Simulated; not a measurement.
The calculation used DFT PBE, scalar-relativistic, plane waves, PAW. All cells share a 420 eV cutoff and Γ-centred k meshes spaced at most about 0.3 Å⁻¹ (about 0.25 or finer for metals, 2π included). No spin polarisation.

Temperature and zero-point effects are left out.

Compare these two cells of CuAu, each relaxed at this level.

A.

```
CELL_PARAMETERS angstrom
-1.83538 2.01528 20.28613
1.83538 -2.01528 20.28613
1.83538 2.01528 -20.28613
ATOMIC_POSITIONS crystal
Cu 0.07517 0.32517 0.75000
Cu 0.92483 0.67483 0.25000
Cu 0.47651 0.72651 0.75000
Cu 0.52349 0.27349 0.25000
Cu 0.37474 0.62474 0.75000
Cu 0.62526 0.37526 0.25000
Cu 0.27491 0.52490 0.75000
Cu 0.72510 0.47509 0.25000
Cu 0.17507 0.42507 0.75000
Cu 0.82493 0.57493 0.25000
Au 0.67527 0.92527 0.75000
Au 0.32473 0.07473 0.25000
Au 0.57552 0.82552 0.75000
Au 0.42448 0.17448 0.25000
Au 0.87465 0.12465 0.75000
Au 0.12535 0.87535 0.25000
Au 0.77494 0.02494 0.75000
Au 0.22506 0.97506 0.25000
Au 0.97375 0.22375 0.75000
Au 0.02625 0.77625 0.25000
```

B.

```
CELL_PARAMETERS angstrom
1.43272 0.82718 4.30546
-1.43272 0.82718 4.30546
0.00000 -1.65436 4.30546
ATOMIC_POSITIONS crystal
Cu 0.50000 0.50000 0.50000
Au 0.00000 0.00000 0.00000
```

Question: Which form is favoured at zero pressure, and by what margin per atom?

Answer: A is lower, by 66 meV/atom. A has space group Imma (No. 74), 15.0 Å³/atom and no gap on its mesh; B has the CuPt (L1_1) type, space group R-3m (No. 166), 15.3 Å³/atom and no gap. In A, Cu on its first site has 8 Au at 2.70–2.74 Å and 4 Cu at 2.86–2.91 Å; around Cu on its second site lie 2 Cu at 2.65 Å, 8 Au at 2.73–2.85 Å and 2 Cu at 2.91 Å; around Au on its first site lie 8 Cu at 2.73–2.74 Å and 4 Au at 2.85–2.86 Å; 7 more sites not described. In B, Cu is surrounded by 6 Au at 2.71 Å and 6 Cu at 2.87 Å; Au has 6 Cu at 2.71 Å and 6 Au at 2.87 Å. Origin: A, reached from a cell as deposited in COD; B, reached from a Materials Project cell. The lowest form computed isn't among them: it has the CuAu (L1_0) type, space group P4/mmm (No. 123), 15.0 Å³/atom, is reached from a cell as deposited in COD and lies 5 meV/atom below the best shown.

These runs have no spin–orbit coupling, which can matter for Au. Some structure types and database cells were kept out of the candidates from the start, so a known form may be missing.
